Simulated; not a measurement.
## Bands of ZrCu$_{5}$

```
CELL_PARAMETERS angstrom
0.00000 3.43500 3.43500
3.43500 0.00000 3.43500
3.43500 3.43500 0.00000
ATOMIC_POSITIONS crystal
Zr 0.00000 0.00000 0.00000
Cu 0.75000 0.75000 0.75000
Cu 0.37500 0.87500 0.37500
Cu 0.37500 0.37500 0.87500
Cu 0.37500 0.37500 0.37500
Cu 0.87500 0.37500 0.37500
```

Atom numbers follow the list: Zr1, Cu2, Cu3, Cu4, Cu5, Cu6.

The cell is COD entry 1524372, as deposited and not checked against the literature; nothing was relaxed. Its inner coordinates are ideal values, not refined ones.

Spin polarisation is left out, and whether a magnetic state lies lower isn't shown here.

Level of theory: DFT, PBE, all-electron LAPW, scalar-relativistic.

Sampling and basis: a Γ-centred 7×7×7 k mesh, Fermi–Dirac smearing of 0.08 eV, basis error target 0.5 meV/atom, no spin polarisation.

Points in fractions of the reciprocal vectors of this cell: Γ (0, 0, 0), X (-0.5, -0.5, 0), U (-0.375, -0.375, 0.25), K (-0.375, 0, 0.375), L (0, 0, 0.5), W (-0.5, -0.25, 0.25). The path joins them by straight lines in the order Γ–X–U–K–Γ–L–W–X; legs that retrace an earlier one aren't tabulated. Energies are in eV from the Fermi level.

Problem. Is there a gap?

Solution. none: with an odd electron count and no spin polarisation the bands can't all be full, a metal in this set-up (spin order or a larger cell could open a gap).

Problem. List the levels between -5 and 5 eV at the symmetry points.

Solution. 
Γ: -4.79 (×3), -4.10 (×3), -3.98 (×2), -3.16 (×2), -2.94 (×3), -2.55 (×3), -2.54 (×2), -2.44 (×3), -1.61 (×3), -1.05 (×3), -0.25, 0.21 (×2), 3.56 (×3), 3.78
X: -4.88, -4.24, -4.12, -4.06, -4.02 (×2), -3.67 (×2), -3.63, -3.58, -3.56, -3.48, -3.35 (×2), -3.24 (×2), -2.70, -2.57, -2.50 (×2), -2.46, -2.34 (×2), -2.20, -2.14, -1.74, -0.04 (×2), 0.47, 1.21, 1.61 (×2), 3.41, 4.97
U: -4.47, -4.17, -4.15, -3.96, -3.91, -3.89, -3.83, -3.62 (×2), -3.52, -3.50, -3.28, -3.14, -3.09, -2.97, -2.76, -2.75, -2.46, -2.41, -2.37, -2.32, -2.24, -2.17, -2.12, -1.86, -0.67, -0.13, 1.30, 1.48, 1.68, 1.72, 3.37
K: -4.47, -4.17, -4.15, -3.96, -3.91, -3.89, -3.83, -3.62 (×2), -3.52, -3.50, -3.28, -3.14, -3.09, -2.97, -2.76, -2.75, -2.46, -2.41, -2.37, -2.32, -2.24, -2.17, -2.12, -1.86, -0.67, -0.13, 1.30, 1.48, 1.68, 1.72, 3.37
L: -4.72, -4.59 (×2), -4.28, -3.84 (×2), -3.66, -3.63 (×2), -3.56, -3.55 (×2), -3.30 (×2), -2.70 (×2), -2.58, -2.54 (×2), -2.44, -2.39 (×2), -2.32 (×2), -1.61, -0.42 (×2), -0.26, 1.16 (×2), 1.76, 2.18 (×2)
W: -4.56, -4.13, -4.07, -4.04, -4.00, -3.87 (×2), -3.68 (×2), -3.36, -3.33, -3.30, -3.27, -3.11, -3.07, -2.76, -2.71, -2.53, -2.39 (×2), -2.26, -2.25, -2.06, -2.05, -1.81, -1.46, 0.55, 1.19, 1.21, 1.58, 2.05, 4.03

The run behind this (6 atoms in its input) took 3 min (wall time) on 2 threads of Arm Neoverse V1, with a peak memory of 0.73 GiB. The command was `dft run input.yaml --threads 2 --pin off --max-ram 6144MiB --backend cpu --events-out ev --progress --plain --runs-dir out`. The host was shared, and the program was a development build.
